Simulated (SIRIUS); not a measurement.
Ga2AsP under changes of volume

One of the cells (21.461 Å³/atom); the others are scaled copies at fixed shape and fractional positions:

```
As Ga P
1.0
     1.96511    1.13456    6.41726
    -1.96511    1.13456    6.41726
     0.00000   -2.26911    6.41726
As Ga P
1 2 1
Direct
  0.87507 0.87507 0.87507
  0.49751 0.49751 0.49751
  0.00244 0.00244 0.00244
  0.37498 0.37498 0.37498
```

The cell comes from a database or a generator and needn't be the stable form of this composition.

* Program: SIRIUS 7.12.0
* Functional: LDA
* Potentials or basis: all-electron FP-LAPW
* Cutoff: 201 eV
* Basis: apw+lo standard
* k mesh: 8 × 8 × 8
* Occupations: fermi-dirac, width 0.05 eV
* Spin: no spin polarisation

```tsv
volume (Å³/atom)	energy over the lowest point (meV/atom)	gap on the mesh (eV)
20.174	4.07	1.17
20.603	0.00	1.07
21.032	?	?
21.461	5.56	0.79
21.890	14.29	0.65
22.320	26.30	0.50
22.749	41.27	0.36
```

What does the run at 21.032 Å³/atom give?

Energy over the lowest point 0.71 meV/atom; gap on the mesh 0.94 eV.

Worked out: A Birch-Murnaghan fit of order 3 (a polynomial in V^(-2/3)) to the other rows has its minimum at 20.75 Å³/atom with B0 = V·E''(V) = 83 GPa and B' = 4.8 at fixed shape and positions, which overstates the stiffness. It gives 0.67 meV/atom at 21.032 Å³/atom, against the run's 0.71. A parabola through the other rows of the gap, of slope -6.46 eV per unit of ln V there, gives 0.93 eV, against the run's 0.94.

Energies are extrapolated to zero smearing.

A mesh can miss the band edges. Spin-orbit coupling on As, Ga is left out.

Run times: 7 timed runs behind this (LDA equation of state; inputs of 4 atoms) took 5.5 to 6.4 min of wall time each (median 5.9 min), on 2 threads of Arm Neoverse V1. The hosts were shared, so the times are rough.
